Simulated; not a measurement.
The system is SnAs.

```xyz
2
Lattice="0.0000 2.8405 2.8405 2.8405 0.0000 2.8405 2.8405 2.8405 0.0000" Properties=species:S:1:pos:R:3 pbc="T T T"
Sn    0.0000    0.0000    0.0000
As    2.8405    2.8405    2.8405
```

Base run:

- Program: an electronic-structure code
- Functional: HSE06
- Potentials or basis: all-electron PAW datasets made for the crystal
- Cutoff: 340 eV (chosen from the basis error)
- k mesh: 6 × 6 × 6
- Occupations: fermi-dirac, width 0.05 eV
- Spin: no spin polarisation

Its results: band gap on the k mesh none (metal or under the smearing width); pressure 1.8 GPa.

Task: The run is repeated on the same cell with these changes: functional from HSE06 to PBEsol; cutoff from 340 eV (chosen from the basis error) to 260 eV (chosen from the basis error). What comes out?

Result: Band gap on the k mesh none (metal or under the smearing width); pressure 1.1 GPa.

Caveats: the k mesh is thin for a metal, which can move the energy by tens of meV per atom.

The runs don't all hold the same shells in valence.

Wall times with 2 atoms in the input: PBEsol single point, 1.8 s; HSE06 single point, 1.9 min. They ran on 2 threads of Arm Neoverse V2. The times give a sense of scale, and aren't a controlled comparison. The hosts were shared with other jobs. The program was a development build.
